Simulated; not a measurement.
**Which way does GaAs + InP ⇌ GaP + InAs run?**

Plane-wave DFT with scalar-relativistic PAW potentials, cutoff 420 eV, Γ-centred meshes chosen by cell and gap, Gaussian smearing with energies taken to zero width. Every cell was relaxed (cell and atoms) in a run of its own, within the symmetry of its start. Functional: PBE.

Total energies hold large constants for each element; a whole number of eV per atom of each element is taken off below, which cancels in a balanced reaction.

| compound | lowest structure computed | structures tried | V (Å³/atom) | gap on mesh (eV) | E (eV per formula unit, common shift removed) |
| --- | --- | --- | --- | --- | --- |
| GaAs | F-43m | 7 | 23.71 | 0.16 | -0.8596 |
| InP | F-43m | 5 | 26.46 | 0.44 | -0.0083 |
| GaP | F-43m | 5 | 20.85 | 1.58 | -0.5574 |
| InAs | F-43m | 5 | 29.62 | 0.00 | -0.4691 |

Q: Work out the reaction energy at 0 K.

A: ΔE = E(GaP) + E(InAs) − E(GaAs) − E(InP) = -0.159 eV, or -15 kJ per mole of reaction (-40 meV/atom). The right side is lower: Ga takes P and In takes As. All four are computed as solids; where they are solids at ordinary conditions entropy changes little. A lower structure that wasn't tried would shift the value, and mixed crystals may lie lower than either side.

Cost: 4 timed runs behind this (PBE cell relaxation; inputs of 2 atoms) took 2.2 to 53 s of wall time each, on 1 to 4 threads of various Arm Neoverse and Intel Xeon processors. Launch command of the longest: `dft run input.yaml --threads 1 --pin off --max-ram 2560MiB --backend cpu --events-out ev --progress --plain --runs-dir out`. The hosts were shared, and the program was a development build.
